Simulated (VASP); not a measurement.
# TiAs (P6_3/mmc) in VASP: a series of runs, part 4 of 8

VASP 6.6.1.

### Step 44. Equation of state, PBE, 17.13 Å³/atom

The input, INCAR:

```
  PREC = Accurate
  ENCUT = 250
  EDIFF = 1E-7
  ISMEAR = 1
  SIGMA = 0.1
  LREAL = F
  LASPH = T
  NELM = 100
  ALGO = Normal
  ISIF = 2
  LWAVE = F
  LCHARG = F
  GGA = PE
  ADDGRID = F
```

The input, KPOINTS:

```
regular mesh
0
Gamma
  13 13 7
```

The input, POSCAR:

```
TiAs
1.0
    3.6430113493      0.0000000000      0.0000000000
   -1.8215056747      3.1549403748      0.0000000000
    0.0000000000      0.0000000000      5.9628177581
As Ti
2 2
Direct
    0.3333333333      0.6666666667      0.2500000000
    0.6666666667      0.3333333333      0.7500000000
    0.0000000000      0.0000000000      0.0000000000
    0.0000000000      0.0000000000      0.5000000000
```

Command:

```console
> cat potpaw_PBE.64/As/POTCAR potpaw_PBE.64/Ti/POTCAR > POTCAR
> mpirun -np 1 vasp_std > vasp.out
```

It took 18 s on 1 thread of Intel Xeon Platinum 8559C (Emerald Rapids), shared host; peak memory 0.15 GiB.

The run converged, but some of its settings lie outside the range that counts as converged, so its numbers aren't taken as properties of the crystal.

Results:

```yaml
Free_energy: -28.4274 eV
Pressure: 4.5 GPa
Band_gap_on_the_k_mesh: none (metal or under the smearing width)
```

Caveat: the cutoff is under 1.25 times the usual one of these potentials, so pressure, stress and relaxed cells hold a basis-set (Pulay) error.

### Step 45. Equation of state, PBE, 18.19 Å³/atom

INCAR is that of step 44.

KPOINTS is that of step 44.

The input, POSCAR:

```
TiAs
1.0
    3.7166273721      0.0000000000      0.0000000000
   -1.8583136860      3.2186937206      0.0000000000
    0.0000000000      0.0000000000      6.0833111867
As Ti
2 2
Direct
    0.3333333333      0.6666666667      0.2500000000
    0.6666666667      0.3333333333      0.7500000000
    0.0000000000      0.0000000000      0.0000000000
    0.0000000000      0.0000000000      0.5000000000
```

Potentials or basis: VASP PAW PBE potentials, release 64 (As, Ti).

Command:

```console
> cat potpaw_PBE.64/As/POTCAR potpaw_PBE.64/Ti/POTCAR > POTCAR
> mpirun -np 1 vasp_std > vasp.out
```

Wall time 22 s (1 thread of Intel Xeon Platinum 8559C (Emerald Rapids), shared host); peak memory 0.15 GiB.

These settings aren't checked as converged: the numbers below hold their error.

What came out:

```
Free energy            : -28.4460 eV
Pressure               : -2.9 GPa
Band gap on the k mesh : none (metal or under the smearing width)
```

Caveat: the cutoff is under 1.25 times the usual one of these potentials, so pressure, stress and relaxed cells hold a basis-set (Pulay) error.

### Step 46. Equation of state, PBE, 17.13 Å³/atom

Edit INCAR of step 45 so:

```diff
@@ -1,3 +1,3 @@
   PREC = Accurate
-  ENCUT = 250
+  ENCUT = 700
   EDIFF = 1E-7
```

The input, KPOINTS:

```
regular mesh
0
Gamma
  8 8 4
```

The input, POSCAR:

```
TiAs
1.0
    3.6430113493      0.0000000000      0.0000000000
   -1.8215056747      3.1549403748      0.0000000000
    0.0000000000      0.0000000000      5.9628177581
As Ti
2 2
Direct
    0.3333333333      0.6666666667      0.2500000000
    0.6666666667      0.3333333333      0.7500000000
    0.0000000000      0.0000000000      0.0000000000
    0.0000000000      0.0000000000      0.5000000000
```

Command:

```console
> cat potpaw_PBE.64/As/POTCAR potpaw_PBE.64/Ti/POTCAR > POTCAR
> mpirun -np 1 vasp_std > vasp.out
```

It took 30 s on 1 thread of Intel Xeon Platinum 8559C (Emerald Rapids), shared host; peak memory 0.24 GiB.

These settings aren't checked as converged: the numbers below hold their error.

Results:

- Free energy: -28.4417 eV
- Pressure: 4.5 GPa
- Band gap on the k mesh: none (metal or under the smearing width)

### Step 47. Equation of state, PBE, 18.19 Å³/atom

INCAR is that of step 46.

KPOINTS is that of step 46.

The input, POSCAR:

```
TiAs
1.0
    3.7166273721      0.0000000000      0.0000000000
   -1.8583136860      3.2186937206      0.0000000000
    0.0000000000      0.0000000000      6.0833111867
As Ti
2 2
Direct
    0.3333333333      0.6666666667      0.2500000000
    0.6666666667      0.3333333333      0.7500000000
    0.0000000000      0.0000000000      0.0000000000
    0.0000000000      0.0000000000      0.5000000000
```

Command:

```console
> cat potpaw_PBE.64/As/POTCAR potpaw_PBE.64/Ti/POTCAR > POTCAR
> mpirun -np 1 vasp_std > vasp.out
```

Wall time 38 s (1 thread of Intel Xeon Platinum 8559C (Emerald Rapids), shared host); peak memory 0.24 GiB.

The run converged, but some of its settings lie outside the range that counts as converged, so its numbers aren't taken as properties of the crystal.

Results:

* Free energy: -28.4570 eV
* Pressure: -2.9 GPa
* Band gap on the k mesh: none (metal or under the smearing width)

### Step 48. Equation of state, PBE, 17.13 Å³/atom

Edit INCAR of step 47 so:

```diff
@@ -1,3 +1,3 @@
   PREC = Accurate
-  ENCUT = 700
+  ENCUT = 350
   EDIFF = 1E-7
```

The input, KPOINTS:

```
regular mesh
0
Gamma
  11 11 6
```

The input, POSCAR:

```
TiAs
1.0
    3.6430113493      0.0000000000      0.0000000000
   -1.8215056747      3.1549403748      0.0000000000
    0.0000000000      0.0000000000      5.9628177581
As Ti
2 2
Direct
    0.3333333333      0.6666666667      0.2500000000
    0.6666666667      0.3333333333      0.7500000000
    0.0000000000      0.0000000000      0.0000000000
    0.0000000000      0.0000000000      0.5000000000
```

Potentials or basis: VASP PAW PBE potentials, release 64 (As, Ti).

Command:

```console
> cat potpaw_PBE.64/As/POTCAR potpaw_PBE.64/Ti/POTCAR > POTCAR
> mpirun -np 1 vasp_std > vasp.out
```

It took 37 s on 1 thread of Intel Xeon Platinum 8559C (Emerald Rapids), shared host; peak memory 0.17 GiB.

The run converged, but some of its settings lie outside the range that counts as converged, so its numbers aren't taken as properties of the crystal.

What came out:

* Free energy: -28.4341 eV
* Pressure: 4.6 GPa
* Band gap on the k mesh: none (metal or under the smearing width)

### Step 49. Equation of state, PBE, 18.19 Å³/atom

INCAR is that of step 48.

KPOINTS is that of step 48.

The input, POSCAR:

```
TiAs
1.0
    3.7166273721      0.0000000000      0.0000000000
   -1.8583136860      3.2186937206      0.0000000000
    0.0000000000      0.0000000000      6.0833111867
As Ti
2 2
Direct
    0.3333333333      0.6666666667      0.2500000000
    0.6666666667      0.3333333333      0.7500000000
    0.0000000000      0.0000000000      0.0000000000
    0.0000000000      0.0000000000      0.5000000000
```

Command:

```console
> cat potpaw_PBE.64/As/POTCAR potpaw_PBE.64/Ti/POTCAR > POTCAR
> mpirun -np 1 vasp_std > vasp.out
```

Wall time 41 s (1 thread of Intel Xeon Platinum 8559C (Emerald Rapids), shared host); peak memory 0.18 GiB.

The run converged, but some of its settings lie outside the range that counts as converged, so its numbers aren't taken as properties of the crystal.

What came out:

```yaml
Free_energy: -28.4520 eV
Pressure: -2.9 GPa
Band_gap_on_the_k_mesh: none (metal or under the smearing width)
```

### Step 50. Equation of state, PBE, 17.13 Å³/atom

Edit INCAR of step 49 so:

```diff
@@ -1,3 +1,3 @@
   PREC = Accurate
-  ENCUT = 350
+  ENCUT = 550
   EDIFF = 1E-7
```

The input, KPOINTS:

```
regular mesh
0
Gamma
  9 9 5
```

The input, POSCAR:

```
TiAs
1.0
    3.6430113493      0.0000000000      0.0000000000
   -1.8215056747      3.1549403748      0.0000000000
    0.0000000000      0.0000000000      5.9628177581
As Ti
2 2
Direct
    0.3333333333      0.6666666667      0.2500000000
    0.6666666667      0.3333333333      0.7500000000
    0.0000000000      0.0000000000      0.0000000000
    0.0000000000      0.0000000000      0.5000000000
```

Command:

```console
> cat potpaw_PBE.64/As/POTCAR potpaw_PBE.64/Ti/POTCAR > POTCAR
> mpirun -np 1 vasp_std > vasp.out
```

It took 57 s on 1 thread of Intel Xeon Platinum 8559C (Emerald Rapids), shared host; peak memory 0.2 GiB.

The run converged, but some of its settings lie outside the range that counts as converged, so its numbers aren't taken as properties of the crystal.

What came out:

```
Free energy            : -28.4135 eV
Pressure               : 4.7 GPa
Band gap on the k mesh : none (metal or under the smearing width)
```

### Step 51. Equation of state, PBE, 18.19 Å³/atom

INCAR is that of step 50.

KPOINTS is that of step 50.

The input, POSCAR:

```
TiAs
1.0
    3.7166273721      0.0000000000      0.0000000000
   -1.8583136860      3.2186937206      0.0000000000
    0.0000000000      0.0000000000      6.0833111867
As Ti
2 2
Direct
    0.3333333333      0.6666666667      0.2500000000
    0.6666666667      0.3333333333      0.7500000000
    0.0000000000      0.0000000000      0.0000000000
    0.0000000000      0.0000000000      0.5000000000
```

Potentials or basis: VASP PAW PBE potentials, release 64 (As, Ti).

Command:

```console
> cat potpaw_PBE.64/As/POTCAR potpaw_PBE.64/Ti/POTCAR > POTCAR
> mpirun -np 1 vasp_std > vasp.out
```

Wall time 54 s (1 thread of Intel Xeon Platinum 8559C (Emerald Rapids), shared host); peak memory 0.2 GiB.

These settings aren't checked as converged: the numbers below hold their error.

Results:

```yaml
Free_energy: -28.4342 eV
Pressure: -2.8 GPa
Band_gap_on_the_k_mesh: none (metal or under the smearing width)
```

### Step 52. Equation of state, PBE, 17.13 Å³/atom

Edit INCAR of step 51 so:

```diff
@@ -1,3 +1,3 @@
   PREC = Accurate
-  ENCUT = 550
+  ENCUT = 300
   EDIFF = 1E-7
```

The input, KPOINTS:

```
regular mesh
0
Gamma
  13 13 7
```

The input, POSCAR:

```
TiAs
1.0
    3.6430113493      0.0000000000      0.0000000000
   -1.8215056747      3.1549403748      0.0000000000
    0.0000000000      0.0000000000      5.9628177581
As Ti
2 2
Direct
    0.3333333333      0.6666666667      0.2500000000
    0.6666666667      0.3333333333      0.7500000000
    0.0000000000      0.0000000000      0.0000000000
    0.0000000000      0.0000000000      0.5000000000
```

Command:

```console
> cat potpaw_PBE.64/As/POTCAR potpaw_PBE.64/Ti/POTCAR > POTCAR
> mpirun -np 1 vasp_std > vasp.out
```

It took 46 s on 1 thread of Intel Xeon Platinum 8559C (Emerald Rapids), shared host; peak memory 0.18 GiB.

These settings aren't checked as converged: the numbers below hold their error.

What came out:

| Item | Value |
| --- | --- |
| Free energy | -28.4272 eV |
| Pressure | 4.6 GPa |
| Band gap on the k mesh | none (metal or under the smearing width) |

### Step 53. Equation of state, PBE, 18.19 Å³/atom

INCAR is that of step 52.

KPOINTS is that of step 52.

The input, POSCAR:

```
TiAs
1.0
    3.7166273721      0.0000000000      0.0000000000
   -1.8583136860      3.2186937206      0.0000000000
    0.0000000000      0.0000000000      6.0833111867
As Ti
2 2
Direct
    0.3333333333      0.6666666667      0.2500000000
    0.6666666667      0.3333333333      0.7500000000
    0.0000000000      0.0000000000      0.0000000000
    0.0000000000      0.0000000000      0.5000000000
```

Command:

```console
> cat potpaw_PBE.64/As/POTCAR potpaw_PBE.64/Ti/POTCAR > POTCAR
> mpirun -np 1 vasp_std > vasp.out
```

Run time: 47 s. Hardware: 1 thread of Intel Xeon Platinum 8559C (Emerald Rapids), shared host; peak memory 0.17 GiB.

The run converged, but some of its settings lie outside the range that counts as converged, so its numbers aren't taken as properties of the crystal.

What came out:

| Property | Result |
| --- | --- |
| Free energy | -28.4458 eV |
| Pressure | -2.9 GPa |
| Band gap on the k mesh | none (metal or under the smearing width) |

### Step 54. Equation of state, PBE, 17.13 Å³/atom

Edit INCAR of step 53 so:

```diff
@@ -1,3 +1,3 @@
   PREC = Accurate
-  ENCUT = 300
+  ENCUT = 450
   EDIFF = 1E-7
```

The input, KPOINTS:

```
regular mesh
0
Gamma
  11 11 6
```

The input, POSCAR:

```
TiAs
1.0
    3.6430113493      0.0000000000      0.0000000000
   -1.8215056747      3.1549403748      0.0000000000
    0.0000000000      0.0000000000      5.9628177581
As Ti
2 2
Direct
    0.3333333333      0.6666666667      0.2500000000
    0.6666666667      0.3333333333      0.7500000000
    0.0000000000      0.0000000000      0.0000000000
    0.0000000000      0.0000000000      0.5000000000
```

Potentials or basis: VASP PAW PBE potentials, release 64 (As, Ti).

Command:

```console
> cat potpaw_PBE.64/As/POTCAR potpaw_PBE.64/Ti/POTCAR > POTCAR
> mpirun -np 1 vasp_std > vasp.out
```

It took 70 s on 1 thread of Intel Xeon Platinum 8559C (Emerald Rapids), shared host; peak memory 0.19 GiB.

The run converged, but some of its settings lie outside the range that counts as converged, so its numbers aren't taken as properties of the crystal.

What came out:

```
Free energy            : -28.4341 eV
Pressure               : 4.6 GPa
Band gap on the k mesh : none (metal or under the smearing width)
```

### Step 55. Equation of state, PBE, 18.19 Å³/atom

INCAR is that of step 54.

KPOINTS is that of step 54.

The input, POSCAR:

```
TiAs
1.0
    3.7166273721      0.0000000000      0.0000000000
   -1.8583136860      3.2186937206      0.0000000000
    0.0000000000      0.0000000000      6.0833111867
As Ti
2 2
Direct
    0.3333333333      0.6666666667      0.2500000000
    0.6666666667      0.3333333333      0.7500000000
    0.0000000000      0.0000000000      0.0000000000
    0.0000000000      0.0000000000      0.5000000000
```

Command:

```console
> cat potpaw_PBE.64/As/POTCAR potpaw_PBE.64/Ti/POTCAR > POTCAR
> mpirun -np 1 vasp_std > vasp.out
```

Run time: 80 s. Hardware: 1 thread of Intel Xeon Platinum 8559C (Emerald Rapids), shared host; peak memory 0.2 GiB.

These settings aren't checked as converged: the numbers below hold their error.

Results:

* Free energy: -28.4520 eV
* Pressure: -2.9 GPa
* Band gap on the k mesh: none (metal or under the smearing width)

### Step 56. Equation of state, PBE, 17.13 Å³/atom

Edit INCAR of step 55 so:

```diff
@@ -4,3 +4,3 @@
   ISMEAR = 1
-  SIGMA = 0.1
+  SIGMA = 0.4
   LREAL = F
```

KPOINTS is that of step 55.

The input, POSCAR:

```
TiAs
1.0
    3.6430113493      0.0000000000      0.0000000000
   -1.8215056747      3.1549403748      0.0000000000
    0.0000000000      0.0000000000      5.9628177581
As Ti
2 2
Direct
    0.3333333333      0.6666666667      0.2500000000
    0.6666666667      0.3333333333      0.7500000000
    0.0000000000      0.0000000000      0.0000000000
    0.0000000000      0.0000000000      0.5000000000
```

Command:

```console
> cat potpaw_PBE.64/As/POTCAR potpaw_PBE.64/Ti/POTCAR > POTCAR
> mpirun -np 1 vasp_std > vasp.out
```

Run time: 70 s. Hardware: 1 thread of Intel Xeon Platinum 8559C (Emerald Rapids), shared host; peak memory 0.2 GiB.

The run converged, but some of its settings lie outside the range that counts as converged, so its numbers aren't taken as properties of the crystal.

Results:

| Quantity | Value |
| --- | --- |
| Free energy | -28.4360 eV |
| Pressure | 4.6 GPa |
| Band gap on the k mesh | none (metal or under the smearing width) |

### Step 57. Equation of state, PBE, 18.19 Å³/atom

INCAR is that of step 56.

KPOINTS is that of step 56.

The input, POSCAR:

```
TiAs
1.0
    3.7166273721      0.0000000000      0.0000000000
   -1.8583136860      3.2186937206      0.0000000000
    0.0000000000      0.0000000000      6.0833111867
As Ti
2 2
Direct
    0.3333333333      0.6666666667      0.2500000000
    0.6666666667      0.3333333333      0.7500000000
    0.0000000000      0.0000000000      0.0000000000
    0.0000000000      0.0000000000      0.5000000000
```

Potentials or basis: VASP PAW PBE potentials, release 64 (As, Ti).

Command:

```console
> cat potpaw_PBE.64/As/POTCAR potpaw_PBE.64/Ti/POTCAR > POTCAR
> mpirun -np 1 vasp_std > vasp.out
```

Run time: 69 s. Hardware: 1 thread of Intel Xeon Platinum 8559C (Emerald Rapids), shared host; peak memory 0.2 GiB.

These settings aren't checked as converged: the numbers below hold their error.

What came out:

```
Free energy            : -28.4539 eV
Pressure               : -2.9 GPa
Band gap on the k mesh : none (metal or under the smearing width)
```

### Step 58. Equation of state, PBE, 17.13 Å³/atom

Edit INCAR of step 57 so:

```diff
@@ -4,3 +4,3 @@
   ISMEAR = 1
-  SIGMA = 0.4
+  SIGMA = 0.2
   LREAL = F
```

KPOINTS is that of step 57.

The input, POSCAR:

```
TiAs
1.0
    3.6430113493      0.0000000000      0.0000000000
   -1.8215056747      3.1549403748      0.0000000000
    0.0000000000      0.0000000000      5.9628177581
As Ti
2 2
Direct
    0.3333333333      0.6666666667      0.2500000000
    0.6666666667      0.3333333333      0.7500000000
    0.0000000000      0.0000000000      0.0000000000
    0.0000000000      0.0000000000      0.5000000000
```

Command:

```console
> cat potpaw_PBE.64/As/POTCAR potpaw_PBE.64/Ti/POTCAR > POTCAR
> mpirun -np 1 vasp_std > vasp.out
```

It took 66 s on 1 thread of Intel Xeon Platinum 8559C (Emerald Rapids), shared host; peak memory 0.2 GiB.

These settings aren't checked as converged: the numbers below hold their error.

What came out:

```yaml
Free_energy: -28.4333 eV
Pressure: 4.6 GPa
Band_gap_on_the_k_mesh: none (metal or under the smearing width)
```

### Step 59. Equation of state, PBE, 18.19 Å³/atom

INCAR is that of step 58.

KPOINTS is that of step 58.

The input, POSCAR:

```
TiAs
1.0
    3.7166273721      0.0000000000      0.0000000000
   -1.8583136860      3.2186937206      0.0000000000
    0.0000000000      0.0000000000      6.0833111867
As Ti
2 2
Direct
    0.3333333333      0.6666666667      0.2500000000
    0.6666666667      0.3333333333      0.7500000000
    0.0000000000      0.0000000000      0.0000000000
    0.0000000000      0.0000000000      0.5000000000
```

Command:

```console
> cat potpaw_PBE.64/As/POTCAR potpaw_PBE.64/Ti/POTCAR > POTCAR
> mpirun -np 1 vasp_std > vasp.out
```

Run time: 56 s. Hardware: 1 thread of Intel Xeon Platinum 8559C (Emerald Rapids), shared host; peak memory 0.2 GiB.

These settings aren't checked as converged: the numbers below hold their error.

Results:

```
Free energy            : -28.4511 eV
Pressure               : -2.9 GPa
Band gap on the k mesh : none (metal or under the smearing width)
```

### Step 60. Equation of state, PBE, 17.13 Å³/atom

Edit INCAR of step 59 so:

```diff
@@ -4,3 +4,3 @@
   ISMEAR = 1
-  SIGMA = 0.2
+  SIGMA = 0.05
   LREAL = F
```

KPOINTS is that of step 59.

The input, POSCAR:

```
TiAs
1.0
    3.6430113493      0.0000000000      0.0000000000
   -1.8215056747      3.1549403748      0.0000000000
    0.0000000000      0.0000000000      5.9628177581
As Ti
2 2
Direct
    0.3333333333      0.6666666667      0.2500000000
    0.6666666667      0.3333333333      0.7500000000
    0.0000000000      0.0000000000      0.0000000000
    0.0000000000      0.0000000000      0.5000000000
```

Potentials or basis: VASP PAW PBE potentials, release 64 (As, Ti).

Command:

```console
> cat potpaw_PBE.64/As/POTCAR potpaw_PBE.64/Ti/POTCAR > POTCAR
> mpirun -np 1 vasp_std > vasp.out
```

Wall time 27 s (1 thread of Intel Xeon Platinum 8559C (Emerald Rapids), shared host); peak memory 0.2 GiB.

The run converged, but some of its settings lie outside the range that counts as converged, so its numbers aren't taken as properties of the crystal.

Results:

```
Free energy            : -28.4333 eV
Pressure               : 4.6 GPa
Band gap on the k mesh : none (metal or under the smearing width)
```

### Step 61. Equation of state, PBE, 18.19 Å³/atom

INCAR is that of step 60.

KPOINTS is that of step 60.

The input, POSCAR:

```
TiAs
1.0
    3.7166273721      0.0000000000      0.0000000000
   -1.8583136860      3.2186937206      0.0000000000
    0.0000000000      0.0000000000      6.0833111867
As Ti
2 2
Direct
    0.3333333333      0.6666666667      0.2500000000
    0.6666666667      0.3333333333      0.7500000000
    0.0000000000      0.0000000000      0.0000000000
    0.0000000000      0.0000000000      0.5000000000
```

Command:

```console
> cat potpaw_PBE.64/As/POTCAR potpaw_PBE.64/Ti/POTCAR > POTCAR
> mpirun -np 1 vasp_std > vasp.out
```

Wall time 33 s (1 thread of Intel Xeon Platinum 8559C (Emerald Rapids), shared host); peak memory 0.2 GiB.

These settings aren't checked as converged: the numbers below hold their error.

What came out:

- Free energy: -28.4512 eV
- Pressure: -2.9 GPa
- Band gap on the k mesh: none (metal or under the smearing width)

(Continued in part 5 of 8.)
